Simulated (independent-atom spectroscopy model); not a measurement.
Simulated microprobe data: single-scattering Monte Carlo (8000 tracks, Dirac elastic cross sections, Joy-Luo stopping), k-ratios against notional pure-element standards, absorption on the way out, no fluorescence or Coster-Kronig feeding. H to Be give no line.

**Question.** At 10 keV and take-off angle 40° a compound of density 5.064 g/cm³ gives the k-ratios Cr Kα 0.193, I Lα 0.798. It holds only these elements. What is its simplest formula?

**Answer.** The composition follows by iterating the matrix correction: CrI₂, with mass fractions Cr 17.0 %, I 83.0 %. The matrix corrections, mass fraction over k-ratio, are Cr 0.88, I 1.04; the escaping fractions of the generated X-rays are Cr 0.94, I 0.96.

Run: 0.29 s of CPU time on 1 thread of Intel(R) Xeon(R) Processor @ 2.60GHz (shared host), peak memory 0.87 GiB. The time includes the standards where they had not yet been cached.
